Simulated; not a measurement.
AgPt: from λ and ω_log to T_c, calculated with an electronic-structure code

Space group R-3m (No. 166), 2 atoms in the cell of the first input below: a = 4.939 Å, b = 4.939 Å, c = 4.939 Å, α = 32.66°, β = 32.66°, γ = 32.66°.

The structure comes from the Materials Project database of computed cells (whether it is a measured phase wasn't checked), relaxed without spin–orbit coupling to zero pressure (pressure 0.0 GPa with this functional, without spin–orbit coupling). Functional: PBEsol.

Input:

```yaml
crystal:
  lattice:
    - [1.3886538648, 0.8017396826, 4.6712410463]
    - [-1.3886538648, 0.8017396826, 4.6712410463]
    - [0.0, -1.6034793653, 4.6712410463]
  atoms:
    - { symbol: Ag, position: [0.0, 0.0, 0.0] }
    - { symbol: Pt, position: [0.5, 0.5, 0.5] }
basis:
  ecutwfc: 420
  ecutrho_ratio: 4
kpoints:
  mp_grid: { grid: [14, 14, 14] }
hamiltonian:
  xc: pbesol
scf:
  occupations: { method: methfessel_paxton, width: 0.2 }
output: {}
phonons:
  supercell: [2, 2, 2]
  qpath:
    path:
      - [[0.0, 0.0, 0.0], [0.5, 0.5, 0.5], [0.81369471, 0.18630529, 0.5]]
      - [[0.5, -0.18630529, 0.18630529], [0.5, 0.0, 0.0], [0.0, 0.0, 0.0], [0.34315264, -0.34315264, 0.0]]
      - [[0.65684736, 0.0, 0.34315264], [0.5, 0.0, 0.5], [0.0, 0.0, 0.0]]
    npoints: 6
  electrical_resistivity: { mesh: [28, 28, 28], temperatures: [50, 100, 200, 300, 500] }
  superconductivity: { mesh: [28, 28, 28], eliashberg_equations: false }
```

```bash
dft run input.yaml --threads 8 --pin off --max-ram 15360MiB --backend cpu --events-out ev --progress --plain --runs-dir out
```

Time: 8.4 min on 8 threads of Arm Neoverse V1 (shared host), peak memory 5.3 GiB.

On the finest mesh λ = 0.2223, ω_log = 13.205 meV, N(E_F) = 0.398 states per eV, spin and cell. λ by mesh: 28×28×28 0.222, 14×14×14 0.219, 7×7×7 0.180. ω_log by mesh: 13.21, 13.45, 12.58 meV.

Problem. What T_c does McMillan's formula in the Allen–Dynes form give for μ* = 0.10?

Solution. T_c = (ω_log/1.2) exp[−1.04(1+λ)/(λ − μ*(1+0.62λ))] = (153.24 K/1.2) × exp(−1.2712/0.1085) = a value under 10^-2 K, that is no superconductivity at this level.

Caveats: no spin-orbit coupling, which matters for these elements; small supercell, couplings not converged in it.
